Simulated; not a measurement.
Runs of the program on Bi2Te3 (Tellurobismuthite). It takes space group R-3m (No. 166, trigonal). Conventional cell: a = 4.386 Å, b = 4.386 Å, c = 30.497 Å, α = 90.00°, β = 90.00°, γ = 120.00°. Bi (site symmetry 3m) is surrounded by 6 Te at 3.07 to 3.25 Å. Te (site symmetry 3m) has 3 Bi at 3.07 Å as nearest neighbours. Te (site symmetry -3m) has 6 Bi at 3.25 Å as nearest neighbours.

```tsv
task	level	potentials or basis	cell	k mesh	cutoff (eV)	points for each segment of the path	mesh quality	gap on the mesh (eV)	pressure (GPa)	relaxed volume (Å³/atom)	largest force (eV/Å)
relaxation of cell and atoms	rPW86-PBE+rVV10	built-in PAW	relaxed	7 × 7 × 7	420	-	not flagged	-	0.0	(a)	0.01
relaxation of cell and atoms	PBEsol	built-in PAW	relaxed	7 × 7 × 7	420	-	not flagged	-	0.0	33.58	-
band structure	LDA	JTH PAW LDA	as given	7 × 7 × 7	1800	14	not flagged	0.20	(c)	-	0.18
relaxation of cell and atoms	BLYP	built-in PAW	relaxed	7 × 7 × 7	420	-	not flagged	(b)	0.0	51.69	-
single point	PBE	built-in PAW	as given	3 × 3 × 3	420	-	coarse	0.31	2.0	-	0.16
```

Alike in all rows: no spin polarisation; smearing fermi-dirac 0.05 eV.

Q: Estimate the missing entries.

A: (a) 36.12; (b) 0.89; (c) -1.8.

Caveats: some runs use coarse meshes; the plane-wave basis is chosen anew once the cell has moved, so the energies of steps on either side of that aren't comparable (some runs); the PAW data sets come from PBE, with cores solved anew for the run's functional, which leaves a small shift of forces and pressure (some runs); spin-orbit coupling is left out, which as a rule narrows the gap of such compounds by several tenths of an eV (some runs); spin-orbit coupling is left out, which moves the levels of the heavy elements (some runs); odd divisions of the mesh miss points on the zone boundary, where band edges often lie, so the gap on the mesh can be too wide (some runs); the volume moved by over 15 % (some runs); the volume moved by +53 % from the deposited cell, more than functionals usually miss (some runs).

A k mesh can miss the band edges, and the runs leave out spin-orbit coupling on Bi, Te.

The runs don't all hold the same shells in valence.

Timing: 5 timed runs behind this (inputs of 5 atoms) took 2.3 s to 4.6 min of wall time each (median 91 s), on 2 threads of Intel Xeon Platinum 8259CL (Skylake/Cascade Lake). For example: PBE single point, 2.3 s; PBEsol cell relaxation, 48 s; LDA band structure, 2.6 min; BLYP cell relaxation, 4.6 min. Launch command: `dft run input.yaml --threads 2 --pin off --max-ram 5120MiB --backend cpu --events-out ev --progress --plain --runs-dir out`. The times give a sense of scale, and aren't a controlled comparison. The hosts were shared, so the times are rough. The program was a development build.
